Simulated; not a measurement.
## Work and stress of cleavage in Ga2AsP

The calculation used an electronic-structure code, DFT PBEsol, scalar-relativistic, plane waves, PAW. Settings: plane waves to 420 eV, k-mesh 8×8×2 (Γ-centred), Gaussian smearing 0.05 eV. No spin polarisation. Energies are free energies at this smearing, counted from the undisturbed cell; pressure is positive in compression.

The starting cell (relaxed at this level; it needn't be the usual structure):

```xyz
12
Lattice="-1.9611 -3.3967 0.0000 1.9611 -3.3967 0.0000 0.0000 0.0000 19.2259" Properties=species:S:1:pos:R:3 pbc="T T T"
Ga    0.0000    0.0000   11.5942
Ga    0.0000   -2.2645   18.0029
Ga    0.0000   -4.5289    5.1856
Ga    0.0000    0.0000    2.0789
Ga    0.0000   -2.2645    8.4875
Ga    0.0000   -4.5289   14.8961
P     0.0000    0.0000    4.4347
P     0.0000   -2.2645   10.8433
P     0.0000   -4.5289   17.2519
As    0.0000    0.0000   14.0418
As    0.0000   -2.2645    1.2245
As    0.0000   -4.5289    7.6331
```

The cut lies on the cell's a–b face, a (0 0 -1) plane (indices in the standard cell, whose axes needn't be the Cartesian ones shown) of area 13.32 Å², between layers 2.45 Å apart. Vector c is lengthened by d along the normal with the atoms' Cartesian places fixed: one unrelaxed cut a cell. The traction is positive where the two halves pull on each other.

| d (Å) | energy (J/m²) | traction (GPa) |
| --- | --- | --- |
| -0.30 | 0.58 | -47.3 |
| -0.15 | 0.12 | -17.2 |
| 0.00 | 0.00 | 0.0 |
| 0.25 | 0.19 | 13.3 |
| 0.50 | 0.59 | 17.1 |
| 0.75 | 1.02 | 17.0 |
| 1.00 | 1.41 | 14.6 |
| 1.50 | 2.03 | 9.8 |
| 2.00 | 2.40 | 5.5 |
| 3.00 | 2.72 | 1.4 |
| 4.50 | 2.79 | 0.2 |
| 6.00 | 2.81 | 0.1 |

Problem. What are the work of separation and the cleavage stress, and do they fit the universal binding curve?

Solution. The energy levels off near W ≈ 2.81 J/m² (the traction is down to 0.1 GPa), the energy of the two unrelaxed faces, 1.40 J/m² each on average. The largest sampled traction is 17.1 GPa at d = 0.50 Å, and a parabola through it and its two neighbours peaks at σ_max ≈ 17.5 GPa, d ≈ 0.62 Å. The curve E = W[1 − (1 + d/ℓ)exp(−d/ℓ)] peaks in traction at d = ℓ with σ_max = W/(eℓ); with 1 J/m² per Å = 10 GPa this W and σ_max give ℓ = 0.59 Å. A parabola through that curve at the same three d peaks at 0.61 Å, against 0.62 Å here, a fair fit. The cut parts unlike faces (Ga and As); in an ionic crystal that makes them polar, and the energy then depends on the thickness of the slab. The opened faces are metallic here, and spin polarisation, left out, could lower W. Real crystals break at far lower stress, because cracks concentrate it, and on the plane of lowest W, which needn't be this one.

The cut is rigid; relaxing the faces lowers these energies and usually the stresses.

The gap closes along the scan, which can put kinks into the curve.

Cost: 12 runs of about 5.2 core-minutes in all, on Intel Xeon 6975P-C (Granite Rapids) (shared hosts).